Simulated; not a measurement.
## Structures of KNbO3: which is lowest?

Plane-wave DFT with scalar-relativistic PAW potentials, cutoff 420 eV, Γ-centred meshes chosen by cell and gap, Gaussian smearing with energies taken to zero width. Every cell was relaxed (cell and atoms) in a run of its own, within the symmetry of its start. Functional: PBE.

Relaxed structures (starts from databases or built by putting these elements on another compound's sites):
A. P4mm, 5 atoms in the computed cell, a = 3.993 Å, c = 4.221 Å; sites (symmetry × multiplicity) K 4mm × 1, Nb 4mm × 1, O 2mm. × 2 + 4mm × 1; start: database
B. Amm2, 5 atoms in the computed cell, a = 3.982 Å, b = 5.794 Å, c = 5.831 Å; sites (symmetry × multiplicity) K mm2 × 2, Nb mm2 × 2, O m.. × 4 + mm2 × 2; start: database
C. Pm-3m, 5 atoms in the computed cell, a = 4.026 Å; sites (symmetry × multiplicity) K m-3m × 1, Nb m-3m × 1, O 4/mm.m × 3; start: database

Task: Rank them by energy. Could pressure change the order?

Result:
```csv
structure,group,E − E(lowest) (meV/atom),V (Å³/atom),gap on mesh (eV)
B,Amm2,0.0,13.45,2.24
A,P4mm,2.0,13.46,1.59
C,Pm-3m,14.0,13.06,1.53
```

B is lowest, 2 meV/atom under A. The two lowest differ in volume by under 3 %, too little for a first-order estimate of what pressure does to that pair (other pairs aren't weighed here); with rigid cells even 3 % in favour of the higher one would need about 1 GPa. Other structures may lie lower than all of these, and vibrations aren't counted.

Timing: 3 timed runs behind this (PBE cell relaxation; inputs of 5 atoms) took 16 s to 3.9 min of wall time each, on one thread of Arm Neoverse V1 or Arm Neoverse V2 (where recorded). Some hosts were shared, so the times are rough. The program was a development build.
